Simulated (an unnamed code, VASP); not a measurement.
# Be2C in VASP and in the unnamed code

```
CELL_PARAMETERS angstrom
0.00000 2.13414 2.13414
2.13414 0.00000 2.13414
2.13414 2.13414 0.00000
ATOMIC_POSITIONS crystal
Be 0.25000 0.25000 0.25000
Be 0.75000 0.75000 0.75000
C 0.00000 0.00000 0.00000
```

Alike in both runs: functional LDA; k mesh 12 × 12 × 12; occupations gaussian, width 0.02 eV; no spin polarisation.

The unnamed code relaxed the structure, and its values are those at the end. VASP's run is a single point on that final structure, the one shown.

|  | VASP | unnamed code |
| --- | --- | --- |
| version | VASP 6.6.1 | unnamed code |
| potentials or method | VASP PAW LDA potentials, release 64 (Be, C) | scalar-relativistic, plane waves, PAW |
| plane-wave cutoff (eV) | 520 | 420 |
| valence electrons in the cell | 8 | 8 |

The unnamed code gave:

| Quantity | Value |
| --- | --- |
| gap on the k mesh at the Fermi level (eV) | 1.20 |
| least direct gap on the mesh (eV) | 4.11 |
| pressure (GPa) | 0.0 |

Task: Which values does VASP return?

Result: gap on the k mesh at the Fermi level (eV): 1.20; least direct gap on the mesh (eV): 4.10; pressure (GPa): 0.6.

A k mesh can miss the band edges. LDA gaps usually lie below the measured ones, often by a third to a half.

Run times:

- unnamed code: 4.2 s of wall time on 1 thread (processor not recorded), started by `dft run input.yaml --threads 1 --pin off --max-ram 2560MiB --backend cpu --events-out ev --progress --plain --runs-dir out`.

Each run was timed once on a host shared with other jobs, which can slow it. The unnamed code's time covers its whole relaxation, of 4 steps. The unnamed code was a development build. These times show the scale of the cost.
